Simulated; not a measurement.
A plane-wave DFT run (scalar-relativistic PAW potentials unless the input names others): input and command.

```yaml
crystal:
  lattice:
    - [4.1126815337, 0.0, 0.0]
    - [-2.0563407668, 3.5616866858, 0.0]
    - [0.0, 0.0, 5.426076069]
  atoms:
    - { symbol: Ba, position: [0.3333333333, 0.6666666667, 0.0013141946] }
    - { symbol: Ga, position: [0.0, 0.0, 0.5571049577] }
    - { symbol: Ge, position: [0.6666666667, 0.3333333333, 0.4476380702] }
    - { symbol: H, position: [0.0, 0.0, 0.8738427776] }
basis:
  ecutwfc: 420
  xc_grid: 3
kpoints:
  mp_grid: { grid: [12, 12, 8] }
hamiltonian:
  xc: pbe
scf:
  occupations: { method: gaussian, width: 0.1 }
output:
  forces: true
  eigenvalues: true
  stress: true
```

```bash
dft run input.yaml --threads 1 --pin off --max-ram 1331MiB --backend cpu --events-out ev --progress --plain --runs-dir out
```

Abridged log:
```
Pseudopotentials: kind: paw
Pseudopotential: Ba, paw, valence charge 10, recommended cutoff 420 eV (normal)
Pseudopotential: Ga, paw, valence charge 13, recommended cutoff 420 eV (normal)
Pseudopotential: Ge, paw, valence charge 14, recommended cutoff 420 eV (normal)
Pseudopotential: H, paw, valence charge 1, recommended cutoff 420 eV (normal)
Functional definition: PBE
Crystal: 4 atoms, lattice volume = 79.482 Å³
Basis set: ecut = 420 eV, 1555 PW (Γ), exchange–correlation on 90×90×120 points (27 copies of the dense FFT grid, shifted against one another)
Bands: 23, of which v1, the nominal top of the filled ones, is band 19 counted from 1 (18 counted from 0)
Symmetry: 6 space group operations
Space group: P3m1 (ITA 156), of the structure as read, at distance tolerance 4.3e-5 Å
k-points: 131 of 1152 (time reversal used)
Initial density: superposition of atomic densities (neutral atoms: chi_scale 0, normalization atom), corrected by the library's trained network
Initial wavefunctions: pseudopotential atomic-orbital guess
Functional: x = pbe(κ = 0.804, μ = 0.21951497), c = pbe(β = 0.06672455)
SCF iter   1: F=—  HF=-14045.210352 eV  |F-HF|=—  |Δ(HF+E_count)|=         —  Δρ=2.46e-3  dr2=1.29e-2  ethr=1.77e-3  ⟨swp⟩=7.4  Hψ=15410  notcnv=0
SCF iter   2: F=—  HF=-14045.206482 eV  |F-HF|=—  |Δ(HF+E_count)|=   3.87e-3  Δρ=1.55e-3  dr2=3.20e-3  ethr=3.40e-5  ⟨swp⟩=2.4  Hψ=6318  notcnv=0
SCF iter   3: F=—  HF=-14045.206263 eV  |F-HF|=—  |Δ(HF+E_count)|=   2.19e-4  Δρ=7.38e-4  dr2=4.62e-4  ethr=8.42e-6  ⟨swp⟩=2.0  Hψ=5371  notcnv=0
SCF iter   4: F=—  HF=-14045.205986 eV  |F-HF|=—  |Δ(HF+E_count)|=   2.77e-4  Δρ=2.25e-4  dr2=5.33e-5  ethr=1.22e-6  ⟨swp⟩=2.0  Hψ=5371  notcnv=0
SCF iter   5: F=—  HF=-14045.206000 eV  |F-HF|=—  |Δ(HF+E_count)|=   1.46e-5  Δρ=8.45e-5  dr2=5.14e-6  ethr=1.40e-7  ⟨swp⟩=2.0  Hψ=5371  notcnv=0
SCF iter   6: F=—  HF=-14045.206000 eV  |F-HF|=—  |Δ(HF+E_count)|=   5.11e-7  Δρ=3.22e-5  dr2=8.33e-7  ethr=1.35e-8  ⟨swp⟩=2.0  Hψ=5371  notcnv=0
SCF iter   7: F=-14045.206000 eV  HF=-14045.206000 eV  |F-HF|=5.38e-8  |Δ(HF+E_count)|=   4.85e-7  Δρ=9.63e-6  dr2=5.78e-8  ethr=2.63e-10  ⟨swp⟩=3.5  Hψ=13936  notcnv=0
SCF 1 converged in 7 iterations: F = -14045.206000 eV  dr2 = 5.78e-8
SCF converged after 7 iterations
Free energy (F): -14045.206000 eV
Harris-Foulkes:  -14045.206000 eV  (|F-HF|=5.38e-8)
Internal energy: -14045.205982 eV  (E = F + TS)
E sigma→0 (E₀):  -14045.205991 eV
Entropy (-TS):   -0.000018 eV (-0.005 meV/atom)
Fermi energy:    9.960393 eV
--- Forces (eV/Å), atoms counted from 1 ---
  atom   1  Ba     0.00000000     0.00000000     0.04848849
  atom   2  Ga     0.00000000     0.00000000    -0.27431334
  atom   3  Ge     0.00000000     0.00000000     0.06400783
  atom   4  H      0.00000000     0.00000000     0.16177113
--- Stress (GPa, compression-positive) ---
        9.109440       0.000000       0.000000
        0.000000       9.109440       0.000000
        0.000000       0.000000       1.178047
  P = ⅓ Tr σ = 6.4656 GPa (64.656 kbar)
```

Apart from outputs and empty bands, the input differs from a reference run on usual settings in basis.xc_grid: not typed → 3. The reference, at the same geometry (not necessarily relaxed), gave pressure 6.47 GPa, largest force 0.274 eV/Å, gap on the mesh 0.34 eV. This run converged in 7 SCF iterations (reference: 7) with an energy at zero smearing within 0.01 meV/atom of the reference's, pressure 6.47 GPa, largest force 0.274 eV/Å, gap on the mesh 0.34 eV.

Time and hardware: of two timed runs behind this (inputs of 4 atoms), the shorter took 46 s of wall time and the longer 48 s, on one thread (processor not recorded). Among them: PBE single point, 46 s. The program was a development build.
